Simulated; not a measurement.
# Symmetry broken, then relaxed in ZnO2

Theory: DFT r2SCAN, scalar-relativistic, plane waves, PAW. Cutoff 500 eV, Γ-centred 6×6×6 k-points, Gaussian smearing of 0.05 eV. No spin polarisation. Energies are free energies at this smearing, counted from the undisturbed cell; pressure is positive in compression.

Reference structure (relaxed at this level; it needn't be the usual structure):

```
Zn O
1.0
     4.87253    0.00000    0.00000
     0.00000    4.87253    0.00000
     0.00000    0.00000    4.87253
Zn O
4 8
Cartesian
  0.0000 2.4363 2.4363
  2.4363 2.4363 0.0000
  2.4363 0.0000 2.4363
  0.0000 0.0000 0.0000
  2.0086 0.4276 4.4449
  0.4276 4.4449 2.0086
  4.4449 2.0086 0.4276
  2.8639 2.8639 2.8639
  2.0086 2.0086 2.0086
  0.4276 2.8639 4.4449
  4.4449 0.4276 2.8639
  2.8639 4.4449 0.4276
```

The atoms are displaced (Å, in the unstrained cell):

| atom | ux | uy | uz |
| --- | --- | --- | --- |
| Zn1 | 0.082 | -0.165 | 0.077 |
| Zn2 | 0.082 | -0.165 | 0.077 |
| Zn3 | 0.082 | -0.165 | 0.077 |
| Zn4 | 0.082 | -0.165 | 0.077 |
| O5 | -0.041 | 0.083 | -0.038 |
| O6 | -0.041 | 0.083 | -0.038 |
| O7 | -0.041 | 0.083 | -0.038 |
| O8 | -0.041 | 0.083 | -0.038 |
| O9 | -0.041 | 0.083 | -0.038 |
| O10 | -0.041 | 0.083 | -0.038 |
| O11 | -0.041 | 0.083 | -0.038 |
| O12 | -0.041 | 0.083 | -0.038 |

The atoms are then relaxed in that fixed cell.

Task: Does the relaxation return to the undisturbed structure?

Result: Yes (up to a choice of domain or origin): same space group and volume, and an energy 0.0 meV/atom from it. The disturbance itself cost 95.7 meV/atom. The final space group reads Pa-3 (tolerance 0.05 Å) and the volume changes by 0.00 %.

Final structure:

```
CELL_PARAMETERS angstrom
4.87253 0.00000 0.00000
0.00000 4.87253 0.00000
0.00000 0.00000 4.87253
ATOMIC_POSITIONS crystal
Zn 0.00000 0.50000 0.50000
Zn 0.50001 0.50000 0.00000
Zn 0.50000 0.99999 0.50000
Zn 0.00000 0.00000 0.00000
O 0.41223 0.08777 0.91224
O 0.08776 0.91224 0.41223
O 0.91224 0.41223 0.08776
O 0.58777 0.58776 0.58777
O 0.41224 0.41224 0.41223
O 0.08777 0.58777 0.91224
O 0.91223 0.08776 0.58777
O 0.58776 0.91224 0.08776
```

The relaxation, step by step (energy from the first step):

```csv
step,ΔE (meV/atom),largest force component (eV/Å),pressure (GPa)
1,0.0,2.384,n/a
2,-32.4,1.677,n/a
3,-95.7,0.017,n/a
4,-95.7,0.017,n/a
5,-95.7,0.001,n/a
```

Frames along the relaxation (Å, eV/Å):

```xyz
12
Lattice="4.873 0.000 0.000 0.000 4.873 0.000 0.000 0.000 4.873" Properties=species:S:1:pos:R:3:forces:R:3 pbc="T T T" step=1
Zn    0.082    2.271    2.513   -0.330    1.764   -0.565
Zn    2.518    2.271    0.077   -0.585    1.548   -0.593
Zn    2.518   -0.165    2.513   -0.910    2.384   -0.849
Zn    0.082   -0.165    0.077   -0.863    1.907   -0.481
O     1.968    0.510    4.406   -0.185   -0.810   -0.247
O     0.387    4.528    1.970    0.417   -0.411    0.931
O     4.404    2.091    0.389    0.974   -0.432    0.384
O     2.823    2.947    2.825    0.549   -2.377    0.602
O     1.968    2.091    1.970    0.374   -0.319    0.384
O     0.387    2.947    4.406    0.406   -1.470   -0.248
O     4.404    0.510    2.825   -0.124   -1.335    0.427
O     2.823    4.528    0.389    0.278   -0.450    0.255
12
Lattice="4.873 0.000 0.000 0.000 4.873 0.000 0.000 0.000 4.873" Properties=species:S:1:pos:R:3:forces:R:3 pbc="T T T" step=2
Zn    0.072    2.298    2.497   -0.350    1.341   -0.465
Zn    2.517    2.299    0.065   -0.505    1.237   -0.543
Zn    2.499   -0.145    2.496   -0.728    1.677   -0.639
Zn    0.061   -0.137    0.074   -0.678    1.449   -0.456
O     1.967    0.501    4.407   -0.038   -0.669   -0.069
O     0.389    4.517    1.989    0.334   -0.394    0.631
O     4.425    2.079    0.393    0.662   -0.391    0.322
O     2.832    2.923    2.834    0.447   -1.545    0.455
O     1.977    2.075    1.975    0.306   -0.334    0.291
O     0.399    2.937    4.405    0.345   -1.035   -0.052
O     4.401    0.500    2.837    0.005   -0.983    0.348
O     2.823    4.515    0.392    0.203   -0.356    0.180
12
Lattice="4.873 0.000 0.000 0.000 4.873 0.000 0.000 0.000 4.873" Properties=species:S:1:pos:R:3:forces:R:3 pbc="T T T" step=3
Zn    0.001    2.435    2.436    0.000    0.012   -0.001
Zn    2.437    2.435    0.000    0.000    0.010   -0.002
Zn    2.436   -0.002    2.437   -0.002    0.017   -0.006
Zn    0.000   -0.001    0.000   -0.004    0.009    0.001
O     2.008    0.428    4.445   -0.010    0.004   -0.009
O     0.427    4.446    2.009    0.005   -0.007   -0.005
O     4.446    2.009    0.427   -0.005   -0.006    0.003
O     2.864    2.865    2.864    0.000   -0.010    0.001
O     2.009    2.009    2.009    0.001   -0.004    0.003
O     0.428    2.865    4.445    0.004   -0.004   -0.002
O     4.444    0.429    2.864   -0.002   -0.006    0.005
O     2.863    4.446    0.427    0.013   -0.016    0.013
12
Lattice="4.873 0.000 0.000 0.000 4.873 0.000 0.000 0.000 4.873" Properties=species:S:1:pos:R:3:forces:R:3 pbc="T T T" step=4
Zn    0.001    2.435    2.436   -0.001    0.012   -0.002
Zn    2.437    2.435    0.000    0.000    0.010   -0.002
Zn    2.436   -0.002    2.437   -0.002    0.017   -0.006
Zn    0.000   -0.001    0.000   -0.004    0.010    0.001
O     2.008    0.428    4.445   -0.009    0.004   -0.009
O     0.427    4.446    2.009    0.005   -0.007   -0.005
O     4.446    2.009    0.427   -0.005   -0.007    0.003
O     2.864    2.865    2.864    0.001   -0.010    0.001
O     2.009    2.009    2.009    0.001   -0.004    0.003
O     0.428    2.865    4.445    0.005   -0.004   -0.002
O     4.444    0.429    2.864   -0.003   -0.006    0.005
O     2.863    4.446    0.427    0.013   -0.015    0.013
12
Lattice="4.873 0.000 0.000 0.000 4.873 0.000 0.000 0.000 4.873" Properties=species:S:1:pos:R:3:forces:R:3 pbc="T T T" step=5
Zn    0.000    2.436    2.436    0.000    0.000    0.000
Zn    2.436    2.436    0.000    0.000    0.000    0.000
Zn    2.436    0.000    2.436    0.000    0.000    0.000
Zn    0.000    0.000    0.000    0.000    0.000    0.000
O     2.009    0.428    4.445    0.000    0.000    0.000
O     0.428    4.445    2.009    0.000    0.000    0.000
O     4.445    2.009    0.428    0.000    0.000    0.000
O     2.864    2.864    2.864    0.000    0.000   -0.001
O     2.009    2.009    2.009    0.000    0.000    0.000
O     0.428    2.864    4.445    0.000    0.000    0.000
O     4.445    0.428    2.864    0.000    0.000    0.000
O     2.864    4.445    0.428    0.000    0.000    0.000
```

Cost: 3 runs of about 11 core-minutes in all, on Oxide Virtual Turin-like Processor (Zen 5) (shared hosts).